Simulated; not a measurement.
A relaxation computed with an electronic-structure code, from input to last step.

```yaml
crystal:
  lattice:
    - [3.2687496866, 0.0, 0.0]
    - [-1.6343748433, 2.8308202672, 0.0]
    - [0.0, 0.0, 12.4531214064]
  atoms:
    - { symbol: Ta, position: [4.2e-09, -4.2e-09, 0.25] }
    - { symbol: Ta, position: [-4.2e-09, 4.2e-09, 0.75] }
    - { symbol: S, position: [0.3333333376, 0.6666666624, 0.1228649552] }
    - { symbol: S, position: [0.6666666624, 0.3333333376, 0.6228649552] }
    - { symbol: S, position: [0.6666666624, 0.3333333376, 0.8771350448] }
    - { symbol: S, position: [0.3333333376, 0.6666666624, 0.3771350448] }
basis:
  ecutwfc: 420
kpoints:
  mp_grid: { grid: [12, 12, 4] }
hamiltonian:
  xc: pbesol
scf:
  occupations: { method: gaussian, width: 0.1 }
output:
  forces: true
  stress: true
  eigenvalues: true
  write_density: true
  write_potential: true
  elf: true
  volumetric_format: npy
relax:
  adjacent_minimum: "off"
  f_tol: 0.008
  max_steps: 40
  cell: { stress_tol: 0.015, fix: [c, angles] }
```

```bash
dft run input.yaml --threads 1 --pin off --max-ram 2560MiB --backend cpu --events-out ev --progress --plain --runs-dir out
```

Method: DFT PBEsol, scalar-relativistic, plane waves, PAW.

Of 6 frames 5 are shown, positions in Å and forces in eV/Å; the SCF threshold varies from step to step. Steps run on the plane waves of an earlier cell, with a Pulay correction in the pressure. The basis is chosen afresh for the last frame, the zero of the energies, and at times for earlier ones too; energy and pressure step there, also at an unchanged geometry. The mark taken_back stands on steps that the optimiser undid.

```xyz
6
Lattice="3.2687 0.0000 0.0000 -1.6344 2.8308 0.0000 0.0000 0.0000 12.4531" Properties=species:S:1:pos:R:3:forces:R:3 pbc="T T T" step=1 free_energy_over_end_meV_per_atom=3.08 pressure_GPa=-0.14
Ta    0.0000    0.0000    3.1133    0.0000    0.0000    0.0000
Ta    0.0000    0.0000    9.3398    0.0000    0.0000    0.0000
S     0.0000    1.8872    1.5301    0.0000    0.0000    0.2633
S     1.6344    0.9436    7.7566    0.0000    0.0000    0.2633
S     1.6344    0.9436   10.9231    0.0000    0.0000   -0.2633
S     0.0000    1.8872    4.6965    0.0000    0.0000   -0.2633
6
Lattice="3.3646 0.0000 0.0000 -1.6823 2.9139 0.0000 0.0000 0.0000 12.4531" Properties=species:S:1:pos:R:3:forces:R:3 pbc="T T T" step=2 free_energy_over_end_meV_per_atom=20.79 pressure_GPa=-1.14 taken_back
Ta    0.0000    0.0000    3.1133    0.0000    0.0000    0.0000
Ta    0.0000    0.0000    9.3398    0.0000    0.0000    0.0000
S     0.0000    1.9426    1.6067    0.0000    0.0000   -0.5769
S     1.6823    0.9713    7.8333    0.0000    0.0000   -0.5769
S     1.6823    0.9713   10.8464    0.0000    0.0000    0.5769
S     0.0000    1.9426    4.6198    0.0000    0.0000    0.5769
6
Lattice="3.2932 0.0000 0.0000 -1.6466 2.8520 0.0000 0.0000 0.0000 12.4531" Properties=species:S:1:pos:R:3:forces:R:3 pbc="T T T" step=3 free_energy_over_end_meV_per_atom=0.05 pressure_GPa=-0.14
Ta    0.0000    0.0000    3.1133    0.0000    0.0000    0.0000
Ta    0.0000    0.0000    9.3398    0.0000    0.0000    0.0000
S     0.0000    1.9013    1.5534    0.0000    0.0000   -0.0130
S     1.6466    0.9507    7.7799    0.0000    0.0000   -0.0130
S     1.6466    0.9507   10.8997    0.0000    0.0000    0.0130
S     0.0000    1.9013    4.6732    0.0000    0.0000    0.0130
6
Lattice="3.2937 0.0000 0.0000 -1.6468 2.8524 0.0000 0.0000 0.0000 12.4531" Properties=species:S:1:pos:R:3:forces:R:3 pbc="T T T" step=4 free_energy_over_end_meV_per_atom=0.05 pressure_GPa=-0.27
Ta    0.0000    0.0000    3.1133    0.0000    0.0000    0.0000
Ta    0.0000    0.0000    9.3398    0.0000    0.0000    0.0000
S     0.0000    1.9016    1.5524    0.0000    0.0000    0.0086
S     1.6468    0.9508    7.7789    0.0000    0.0000    0.0086
S     1.6468    0.9508   10.9008    0.0000    0.0000   -0.0086
S     0.0000    1.9016    4.6742    0.0000    0.0000   -0.0086
6
Lattice="3.2931 0.0000 0.0000 -1.6465 2.8519 0.0000 0.0000 0.0000 12.4531" Properties=species:S:1:pos:R:3:forces:R:3 pbc="T T T" step=6 free_energy_over_end_meV_per_atom=0.00 pressure_GPa=-0.19
Ta    0.0000    0.0000    3.1133    0.0000    0.0000    0.0000
Ta    0.0000    0.0000    9.3398    0.0000    0.0000    0.0000
S     0.0000    1.9013    1.5526    0.0000    0.0000    0.0001
S     1.6465    0.9506    7.7792    0.0000    0.0000    0.0001
S     1.6465    0.9506   10.9005    0.0000    0.0000   -0.0001
S     0.0000    1.9013    4.6739    0.0000    0.0000   -0.0001
```

It took 2.5 min on 1 thread of Arm Neoverse V2 (shared host), peak memory 0.62 GiB.

Spin–orbit coupling is left out, which can shift energies with elements as heavy as these. The cell holds layers, and where no dispersion correction was added their binding is poorly described.